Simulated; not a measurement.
# Co3Mo (P6_3/mmc): reference runs

Reference runs on Co3Mo: the cell as given and a disturbed copy.

Program: an electronic-structure code. These are calculated values, not measurements. Logs are shortened: lines on timing, memory, paths and dates and some standing lists are left out, and cuts for length are marked.

## 1. Starting point

The structure is hexagonal, space group P6_3/mmc (No. 194). The conventional cell has a = 5.125 Å, b = 5.125 Å, c = 4.112 Å, α = 90.00°, β = 90.00°, γ = 120.00°. Mo (site symmetry -6m2) is surrounded by 12 Co at 2.55 to 2.56 Å. Around Co (site symmetry mm2) lie 8 Co at 2.50 to 2.62 Å and 4 Mo at 2.55 to 2.56 Å.

## 2. Single point, PBEsol, collinear spin, ferromagnetic start

File input.yaml:

```yaml
crystal:
  lattice:
    - [5.1245, 0.0, 0.0]
    - [-2.56225, 4.4379471817, 0.0]
    - [0.0, 0.0, 4.1125]
  atoms:
    - { symbol: Mo, position: [0.6666666667, 0.3333333333, 0.75], spin: 1.0 }
    - { symbol: Mo, position: [0.3333333333, 0.6666666667, 0.25], spin: 1.0 }
    - { symbol: Co, position: [0.6745999999, 0.8372999999, 0.75], spin: 2.0 }
    - { symbol: Co, position: [0.8372999999, 0.1627000001, 0.25], spin: 2.0 }
    - { symbol: Co, position: [0.1627000001, 0.3254000001, 0.75], spin: 2.0 }
    - { symbol: Co, position: [0.3254000001, 0.1627000001, 0.25], spin: 2.0 }
    - { symbol: Co, position: [0.1627000001, 0.8372999999, 0.75], spin: 2.0 }
    - { symbol: Co, position: [0.8372999999, 0.6745999999, 0.25], spin: 2.0 }
hamiltonian:
  xc: pbesol
  pseudopotentials: { kind: paw }
magnetization:
  spin_polarized: true
kpoints:
  mp_grid: { grid: [6, 6, 7] }
scf:
  occupations: { method: fermi_dirac, width: 0.05 }
output:
  forces: true
  stress: true
  eigenvalues: true
  write_density: true
  write_potential: true
  elf: true
  volumetric_format: npy
```

Potentials or basis: built-in PAW.

Started as:

```sh
dft run input.yaml --threads 4 --pin off --max-ram 11264MiB --backend cpu --events-out ev --progress --plain --runs-dir out
```

What it wrote:

```text
Warning: RAYON_NUM_THREADS=4 ignored (pool sized by the plan → 4); use --threads N
Engine: dft, x86_64-unknown-linux-gnu
Pseudopotentials: kind: paw
Pseudopotential: Mo, paw, valence charge 14, recommended cutoff 420 eV (normal), Mo.paw
Pseudopotential: Co, paw, valence charge 17, recommended cutoff 420 eV (normal), Co.paw
Functional definition: PBEsol
  exchange = pbesol_x
  correlation = pbesol_c
Crystal: 8 atoms, lattice volume = 93.528 Å³
Basis set: ecut = 420 eV, 1843 PW (Γ), exchange–correlation on 72×72×60 points (8 copies of the dense FFT grid, shifted against one another)
Bands: 87, of which v1, the nominal top of the filled ones, is band 65 counted from 1 (64 counted from 0)
Symmetry: 24 space group operations
Space group: P63/mmc (ITA 194), of the structure as read, at distance tolerance 4.5e-5 Å
Magnetic group: BNS 194.263 (UNI 1493), of the structure as read, at distance tolerance 4.5e-5 Å
k-points: 28 of 252
Non-local potential: Mo, projectors of the file, l = 0: 3, l = 1: 2, l = 2: 2, l = 3: 1
Non-local potential: Co, projectors of the file, l = 0: 3, l = 1: 2, l = 2: 3, l = 3: 1
PAW form: soft (Blöchl's): semilocal exchange-correlation on the pseudo side does not see the compensation charge
PAW frozen core: Mo, regenerated for the run's functional, and the local potential with it (the file was generated under x = pbe(κ = 0.804, μ = 0.2195149727645171), c = pbe(β = 0.06672455060314922))
PAW frozen core: Co, regenerated for the run's functional, and the local potential with it (the file was generated under x = pbe(κ = 0.804, μ = 0.2195149727645171), c = pbe(β = 0.06672455060314922))
PAW one-centre angular grid: Mo, 590 points (default); XC on 64 Gauss nodes
PAW one-centre angular grid: Co, 590 points (default); XC on 64 Gauss nodes
Initial density: superposition of atomic densities (chi_scale 0.1, normalization cell)
Starting moments: Σ|m| = 14 μB on 8 of 8 sites
Initial wavefunctions: pseudopotential atomic-orbital guess
Functional: x = pbesol(κ = 0.804, μ = 0.12345679012345678), c = pbesol(β = 0.046)
SCF iter   1: F=—  HF=-40356.208433 eV  |F-HF|=—  |Δ(HF+E_count)|=         —  Δρ=2.29e-1 (↑2.29e-1 ↓1.19e-1)  dr2=1.44e1  dr2_m=2.41e1  M=2.510 μB ∫|m|=3.500 μB  β_m=0.30  ethr=3.10e-3  ⟨swp⟩=5.2  Hψ=15199  notcnv=0  defer=79
Mixer restart at iter 1: flushing history
preconditioner: auto → Kerker (q_TF=auto, 2.882 Å⁻¹)  [metal: Δε(μ)=0.012 eV  Ē_g=12.194 eV  σ=0.050 eV  W_gap=0.06  n_scr=32 (ndim 8)  ℏωp=33.9 eV  f_vac=0.000  D(μ)=6.92/eV (n_scr^D=70)]
spin=Collinear: Kerker preconditioning applied to the charge; magnetization (m = ρ↑ − ρ↓) channel mixes plain (no charge-response kernel on spin).
SCF iter   2: F=—  HF=-40350.854976 eV  |F-HF|=—  |Δ(HF+E_count)|=    5.35e0  Δρ=1.30e-1 (↑1.30e-1 ↓1.20e-1)  dr2=7.30e0  dr2_m=1.23e1  M=2.324 μB ∫|m|=3.450 μB  β_m=0.58  ethr=3.10e-3  ⟨swp⟩=2.0  Hψ=7905  notcnv=0  defer=505
SCF iter   3: F=—  HF=-40354.614200 eV  |F-HF|=—  |Δ(HF+E_count)|=    3.76e0  Δρ=6.14e-2 (↑6.14e-2 ↓1.86e-2)  dr2=2.06e0  dr2_m=9.05e-1  M=1.896 μB ∫|m|=3.030 μB  β_m=0.57  ethr=3.10e-3  ⟨swp⟩=3.0  Hψ=8953  notcnv=0  defer=505
SCF iter   4: F=—  HF=-40353.450452 eV  |F-HF|=—  |Δ(HF+E_count)|=    1.16e0  Δρ=1.33e-2 (↑1.33e-2 ↓1.20e-2)  dr2=7.20e-1  dr2_m=1.94e-3  M=1.832 μB ∫|m|=3.014 μB  β_m=0.67  ethr=1.59e-3  ⟨swp⟩=2.3  Hψ=8176  notcnv=0  defer=467
SCF iter   5: F=—  HF=-40353.427861 eV  |F-HF|=—  |Δ(HF+E_count)|=   2.26e-2  Δρ=8.36e-3 (↑8.36e-3 ↓6.58e-3)  dr2=1.31e-1  dr2_m=7.94e-4  M=1.858 μB ∫|m|=2.958 μB  β_m=0.84  ethr=5.54e-4  ⟨swp⟩=2.1  Hψ=6812  notcnv=0  defer=464
SCF iter   6: F=—  HF=-40353.517772 eV  |F-HF|=—  |Δ(HF+E_count)|=   8.99e-2  Δρ=4.91e-3 (↑4.91e-3 ↓4.42e-3)  dr2=6.35e-2  dr2_m=8.54e-5  M=1.866 μB ∫|m|=2.948 μB  β_m=0.92  ethr=1.00e-4  ⟨swp⟩=2.9  Hψ=8017  notcnv=0  defer=445
SCF iter   7: F=—  HF=-40353.530016 eV  |F-HF|=—  |Δ(HF+E_count)|=   1.22e-2  Δρ=5.87e-4 (↑5.87e-4 ↓5.37e-4)  dr2=1.72e-3  dr2_m=4.99e-6  M=1.869 μB ∫|m|=2.952 μB  β_m=0.96  ethr=4.89e-5  ⟨swp⟩=2.0  Hψ=7202  notcnv=0  defer=445
SCF iter   8: F=—  HF=-40353.530164 eV  |F-HF|=—  |Δ(HF+E_count)|=   1.47e-4  Δρ=1.76e-4 (↑1.76e-4 ↓7.17e-5)  dr2=3.25e-5  dr2_m=3.31e-6  M=1.867 μB ∫|m|=2.948 μB  β_m=0.94  ethr=1.32e-6  ⟨swp⟩=2.0  Hψ=6622  notcnv=0  defer=445
SCF iter   9: F=—  HF=-40353.530168 eV  |F-HF|=—  |Δ(HF+E_count)|=   4.70e-6  Δρ=6.68e-5 (↑6.68e-5 ↓3.80e-5)  dr2=2.14e-6  dr2_m=1.88e-6  M=1.866 μB ∫|m|=2.945 μB  β_m=0.97  ethr=2.50e-8  ⟨swp⟩=2.1  Hψ=6458  notcnv=0  defer=445
SCF iter  10: F=—  HF=-40353.530169 eV  |F-HF|=—  |Δ(HF+E_count)|=   7.18e-7  Δρ=9.90e-6 (↑9.90e-6 ↓7.08e-6)  dr2=1.13e-7  dr2_m=3.87e-8  M=1.866 μB ∫|m|=2.944 μB  β_m=0.98  ethr=1.64e-9  ⟨swp⟩=2.0  Hψ=7896  notcnv=0  defer=445
SCF iter  11: F=—  HF=-40353.530169 eV  |F-HF|=—  |Δ(HF+E_count)|=   1.55e-8  Δρ=3.21e-6 (↑3.21e-6 ↓9.05e-7)  dr2=6.94e-9  dr2_m=2.92e-9  M=1.865 μB ∫|m|=2.944 μB  β_m=0.99  ethr=8.72e-11  ⟨swp⟩=2.0  Hψ=6845  notcnv=0  defer=445
SCF iter  12: F=-40353.530169 eV  HF=-40353.530169 eV  |F-HF|=4.27e-8  |Δ(HF+E_count)|=   5.41e-9  Δρ=3.51e-6 (↑3.51e-6 ↓3.13e-6)  dr2=4.70e-8  dr2_m=3.54e-11  M=1.865 μB ∫|m|=2.944 μB  ethr=5.34e-12  ⟨swp⟩=11.5  Hψ=28508  notcnv=0
SCF 1 converged in 12 iterations: F = -40353.530169 eV  dr2 = 4.70e-8
SCF converged after 12 iterations
Magnetization: 1.8655 μB (65.9327 up, 64.0673 down)
Absolute magnetization: 2.9443 μB (∫|ρ↑−ρ↓|, with the PAW one-centre terms)
Spin contamination: 0.0658 ħ² per cell (⟨S²⟩ above its minimum at these occupations)
Per-site moments (μB) at R_I (Å): [(-0.1559155300834826, 1.0534466088139744), (-0.15591553008348252, 1.0534466088139744), (0.3981648716021496, 1.0317732360485434), (0.39816487160215, 1.0317732360485434), (0.3981648716021497, 1.0317732360485434), (0.39816487160215014, 1.0317732360485434), (0.39816487160214936, 1.0317732360485434), (0.3981648716021497, 1.0317732360485437)]
Free energy (F): -40353.530169 eV
Harris-Foulkes:  -40353.530169 eV  (|F-HF|=4.27e-8)
Internal energy: -40353.482211 eV  (E = F + TS)
E sigma→0 (E₀):  -40353.506190 eV
Entropy (-TS):   -0.047959 eV (-5.995 meV/atom)
Fermi energy:    19.925401 eV
--- Per-component energies (eV) ---
  E_band       = -1471.023771
  E_kinetic    = 3615.336347
  E_local      = -19009.454024  (includes V_loc(G=0)·N_el)
  E_nonlocal   = 3012.414108
  E_hartree    = 7903.599267
  E_xc         = -1314.944795
  E_vxc        = -1688.888264  (∫ρ·V_xc dr)
  E_paw        = -15178.425588  (= ΣΔE_a)
  E_vpaw       = -3207.657265  (= ΣTr[D̂ρ^β])
  E_aug_tail   = 0.000467  (compensation charges beyond the density's cutoff)
  E_ewald      = -19383.557107
  E_core_change = 1.549114  (= ΣΔE_core)
  E_smearing   = -0.047959  (= −TS)
  E_closure    = 0.000000  (closes the sum)
  Σ components = -40353.530169   (vs F -40353.530169, Δ=0.00e0)
--- Forces (eV/Å), atoms counted from 1 ---
  atom   1  Mo     0.00000000    -0.00000000     0.00000000
  atom   2  Mo    -0.00000000     0.00000000     0.00000000
  atom   3  Co     0.06314470     0.03645661     0.00000000
  atom   4  Co     0.06314470    -0.03645661     0.00000000
  atom   5  Co    -0.00000000    -0.07291322     0.00000000
  atom   6  Co    -0.06314470    -0.03645661     0.00000000
  atom   7  Co    -0.06314470     0.03645661     0.00000000
  atom   8  Co     0.00000000     0.07291322     0.00000000
  max |Σ_I F_I| component: 4.16e-17 eV/Å
--- Stress (GPa, compression-positive) ---
      -13.427357       0.000000       0.000000
        0.000000     -13.427357       0.000000
        0.000000       0.000000     -14.525357
  P = ⅓ Tr σ = -13.7934 GPa (-137.934 kbar)
--- Band table (eV; the first three rows and the last of 56) ---
  k-point 0 ↑: bands = ["-75.0102", "-74.9818", "-74.9818", "-74.9771", "-74.9656", "-74.9656", "-41.1806", "-41.1707", "-38.5170", "-38.4896", "-38.4672", "-38.4672", "-38.4464", "-38.4464", "-38.4449", "-38.4449", "-38.4448", "-38.4086", "-38.3462", "-38.3462", "-38.3392", "-38.3141", "-38.3022", "-38.3022", "-38.2994", "-38.2994", "-15.3224", "-15.3224", "-15.2748", "-15.2713", "-15.2713", "-15.2255", "11.3377", "14.6376", "15.0871", "15.0871", "15.1572", "15.1572", "15.4099", "15.4099", "15.5741", "16.1192", "16.2639", "17.6476", "17.6482", "17.8979", "17.8979", "17.9850", "17.9850", "18.0153", "18.0153", "18.1044", "18.1044", "18.1365", "18.3990", "18.3998", "18.3998", "18.4414", "18.4414", "18.7895", "18.8045", "18.8045", "19.7640", "19.8694", "19.9145", "20.3729", "20.9271", "20.9271", "20.9760", "20.9760", "20.9917", "20.9917", "21.6145", "21.6145", "23.2238", "23.2238", "23.8243", "24.9679", "24.9679", "25.3298", "28.7562", "29.8574", "29.8574", "30.0135", "30.0135", "31.7676", "31.9228"]
  k-point 1 ↑: bands = ["-75.0085", "-74.9810", "-74.9810", "-74.9787", "-74.9664", "-74.9664", "-41.1804", "-41.1716", "-38.5096", "-38.4904", "-38.4840", "-38.4840", "-38.4548", "-38.4548", "-38.4439", "-38.4219", "-38.4219", "-38.4052", "-38.3436", "-38.3436", "-38.3427", "-38.3207", "-38.3021", "-38.3021", "-38.2997", "-38.2997", "-15.3193", "-15.3193", "-15.2750", "-15.2733", "-15.2733", "-15.2307", "11.5553", "14.6250", "14.7331", "14.7331", "15.1718", "15.1718", "15.6718", "15.8812", "15.9381", "15.9381", "16.6451", "17.0995", "17.0995", "17.1809", "17.7358", "17.9327", "17.9327", "17.9833", "18.0558", "18.0558", "18.3243", "18.3243", "18.4074", "18.4074", "18.7943", "18.9378", "18.9378", "19.0597", "19.0597", "19.1251", "19.7067", "19.7337", "19.7929", "19.9078", "20.8883", "20.8883", "20.9738", "20.9738", "21.0890", "21.0890", "21.3939", "21.3939", "22.9338", "22.9338", "23.5382", "24.8299", "24.8299", "25.2555", "29.2970", "29.7367", "29.7367", "29.9165", "29.9165", "30.6976", "31.0310"]
  k-point 2 ↑: bands = ["-75.0039", "-74.9833", "-74.9787", "-74.9787", "-74.9686", "-74.9686", "-41.1798", "-41.1738", "-38.4984", "-38.4984", "-38.4958", "-38.4916", "-38.4732", "-38.4732", "-38.4347", "-38.3956", "-38.3904", "-38.3904", "-38.3523", "-38.3412", "-38.3412", "-38.3404", "-38.3023", "-38.3023", "-38.3007", "-38.3007", "-15.3111", "-15.3111", "-15.2791", "-15.2791", "-15.2742", "-15.2437", "12.1757", "14.5038", "14.5077", "14.5077", "15.1014", "15.1014", "15.7362", "15.9061", "16.5213", "16.5213", "16.5336", "16.5336", "16.6375", "16.9725", "17.8039", "17.8718", "17.8718", "17.9913", "18.1649", "18.1649", "18.3752", "18.3752", "18.4735", "18.4956", "18.4956", "19.1692", "19.1692", "19.1738", "19.3469", "19.7398", "19.7398", "19.8027", "19.8889", "20.2242", "20.7524", "20.7524", "20.7816", "20.7816", "21.1019", "21.1019", "21.4983", "21.4983", "22.2651", "22.2651", "22.7006", "24.3694", "24.3694", "24.4590", "29.3823", "29.4247", "29.4247", "29.8385", "29.8482", "29.8482", "31.5592"]
  k-point 27 ↓: bands = ["-74.5085", "-74.5011", "-74.4992", "-74.4992", "-74.4912", "-74.4912", "-41.2953", "-41.2953", "-38.0163", "-38.0163", "-38.0053", "-38.0053", "-37.9967", "-37.9787", "-37.9346", "-37.9280", "-37.8972", "-37.8972", "-37.8952", "-37.8894", "-37.8894", "-37.8876", "-37.8730", "-37.8730", "-37.8355", "-37.8355", "-15.4495", "-15.4495", "-15.4405", "-15.4249", "-15.3673", "-15.3673", "14.6534", "15.1062", "15.1062", "15.2873", "15.6949", "15.6949", "16.4293", "16.4954", "16.8450", "16.8450", "17.1021", "17.1021", "17.1837", "17.3774", "17.3968", "17.3968", "17.7295", "17.7295", "17.8501", "17.8501", "17.8717", "17.9696", "18.1800", "18.1800", "18.9206", "18.9206", "18.9220", "19.1072", "19.1818", "19.1818", "19.2288", "19.3759", "20.1370", "20.1370", "20.6257", "20.6257", "20.7635", "20.7635", "21.0805", "21.1461", "21.4806", "21.4806", "21.6789", "22.5552", "22.5552", "22.7091", "27.1323", "27.1323", "28.5443", "29.8218", "29.9869", "29.9869", "33.6299", "33.6299", "33.8600"]
```

Wall time 5.9 s (4 threads of AMD EPYC 9R45 (Zen 5), shared host); peak memory 0.83 GiB.

Results:

* Free energy: -40353.5302 eV
* Pressure: -13.8 GPa
* Largest force: 0.073 eV/Å
* Band gap on the k mesh: none (metal or under the smearing width)
* Net moment: 1.87 μB per cell
* Absolute moment: 2.94 μB per cell
* Site moments: Mo -0.16; Co +0.40 μB

Forces on the atoms (eV/Å):
```
Mo   0.000  0.000  0.000
Mo   0.000  0.000  0.000
Co   0.063  0.036  0.000
Co   0.063 -0.036  0.000
Co   0.000 -0.073  0.000
Co  -0.063 -0.036  0.000
Co  -0.063  0.036  0.000
Co   0.000  0.073  0.000
```

Caveat: the PAW data sets come from PBE, with cores solved anew for the run's functional, which leaves a small shift of forces and pressure; the starting moments weren't kept.

(Continued in part 2 of 2.)
